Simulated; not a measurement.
Runs of the program on AlNi3. The structure is cubic, space group Pm-3m (No. 221). The conventional cell has a = 3.523 Å, b = 3.523 Å, c = 3.523 Å, α = 90.00°, β = 90.00°, γ = 90.00°. Ni (site symmetry 4/mmm) is surrounded by 8 Ni at 2.49 Å and 4 Al at 2.49 Å. Al (site symmetry m-3m) has 12 Ni at 2.49 Å as nearest neighbours. The cell is a database's computed one.

```tsv
task	level	spin	U	hubbard projectors	double counting	gap on the mesh (eV)	pressure (GPa)	moment (μB)
density of states	PBE+U	collinear, ferromagnetic start	Ni d U = 8 eV	ortho-atomic (the default)	fll (the default)	none	32.1	2.68
single point	PBEsol	collinear, ferrimagnetic start	-	-	-	none	-0.6	0.67
single point	PBEsol	non-collinear, antiferromagnetic start	-	-	-	none	-0.6	0.67
density of states	PBE+U	collinear, ferromagnetic start	Ni d U = 5 eV	ortho-atomic (the default)	fll (the default)	none	7.7	0.83
single point	PBEsol	collinear, antiferromagnetic start	-	-	-	none	-0.6	0.67
single point	PBEsol	non-collinear, random start	-	-	-	none	-0.6	0.67
single point	PBEsol	collinear, random start	-	-	-	none	-0.6	0.67
single point	PBEsol	off	-	-	-	none	(a)	-
single point	PBEsol	collinear, ferromagnetic start	-	-	-	none	-0.6	0.67
```

Alike in all rows: potentials or basis built-in PAW; cell as given; k mesh 6 × 6 × 6; cutoff (eV) 420; smearing fermi-dirac 0.05 eV.

Question: Estimate the missing entries.

Answer: (a) -0.8.

Caveats: the PAW data sets come from PBE, with cores solved anew for the run's functional, which leaves a small shift of forces and pressure (some runs); the starting moments weren't kept (some runs); the magnetic or orbital state may not be the lowest (some runs); the U is typed as a test and isn't derived for this compound (some runs); the density of states is complete only up to the lowest level of the last band computed (some runs); the pressure on the cell as given is tens of GPa (some runs).

A gap of «none» marks a metal or a gap under the smearing width.

Cost: 9 timed runs behind this (inputs of 4 atoms) took 2.1 s to 3.6 min of wall time each (median 30 s), on 2 threads of Arm Neoverse N1. Launch command: `dft run input.yaml --threads 2 --pin off --max-ram 5632MiB --backend cpu --events-out ev --progress --plain --runs-dir out`. The hosts were shared, and the program was a development build.
